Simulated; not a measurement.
# Energy ranking of SbS2NF6 structures

All numbers below come from DFT PBEsol, scalar-relativistic, plane waves, PAW. Settings: cutoff 420 eV, Γ-centred meshes no coarser than 0.19 Å⁻¹ for metals and 0.3 Å⁻¹ for insulators (2π included), Gaussian smearing.

Temperature and zero-point effects are left out. Only the structures computed here compete, so a lower one can exist. The k mesh leaves about 4 meV/atom of noise in metals. No dispersion correction is applied, so the spacing between layers, chains or molecules is poorly fixed, and with it the volume and density (SbS2NF6 C2/m, SbS2NF6 Fm-3m). Spin–orbit coupling is left out. No run is spin-polarised.

```
#                       started from      space group  atoms  V (Å³/atom)  ΔE (meV/atom)  gap on mesh (eV)
1                      database cell    C2/m (No. 12)     10         17.7              0              2.59
2  sites of a reported K2NaCrF6 cell  Fm-3m (No. 225)     10         15.6           1530              0.00
```

The lowest structure: Space group C2/m (No. 12), monoclinic, a = 9.563 Å, b = 6.841 Å, c = 5.405 Å, β = 92.1°. Around Sb lie 6 F at 1.90–1.91 Å; around S lie 1 N at 1.50 Å; around N lie 2 S at 1.50 Å; F on Wyckoff site i (2 atoms of the primitive cell) is coordinated by 1 Sb at 1.90 Å; F on Wyckoff site j (4 atoms of the primitive cell) is coordinated by 1 Sb at 1.91 Å. Its energy against the elements is -1.500 eV/atom. Energies over the elements count from the lowest elemental structures computed at the same level (F₂, N₂ as molecules), with no empirical corrections.

```xyz
10
Lattice="4.7815 -3.4203 0.0000 4.7815 3.4203 0.0000 -0.1949 0.0000 5.4017" Properties=species:S:1:pos:R:3 pbc="T T T"
Sb    0.0000    0.0000    0.0000
S     6.0482    0.0000    3.3228
S     3.3198    0.0000    2.0789
N     4.6840    0.0000    2.7008
F     0.9799    0.0000    3.9044
F     8.3881    0.0000    1.4973
F     5.8523    2.0777    0.8363
F     3.5158    2.0777    4.5654
F     3.5158   -2.0777    4.5654
F     5.8523   -2.0777    0.8363
```

The second: Space group Fm-3m (No. 225), cubic, a = 8.543 Å. Sb has 6 F at 1.93 Å; S has 12 F at 3.03 Å; N has 6 F at 2.35 Å; F is coordinated by 1 Sb at 1.93 Å.

Time and hardware: 11 of the runs behind this (inputs of 2 to 32 atoms) needed 1.2 s to 17 min of wall time each (median 24 s), on 1 to 8 threads of Arm Neoverse N1 or Arm Neoverse V2 (where recorded). Among them: PBEsol relaxation (2 runs, 2 atoms), 24 to 38 s each on one thread; PBEsol cell relaxation (5 runs, 2 to 32 atoms), 9.2 s to 17 min each on 1 to 8 threads. This isn't a like-for-like benchmark. Some hosts were shared with other jobs. The program was a development build.
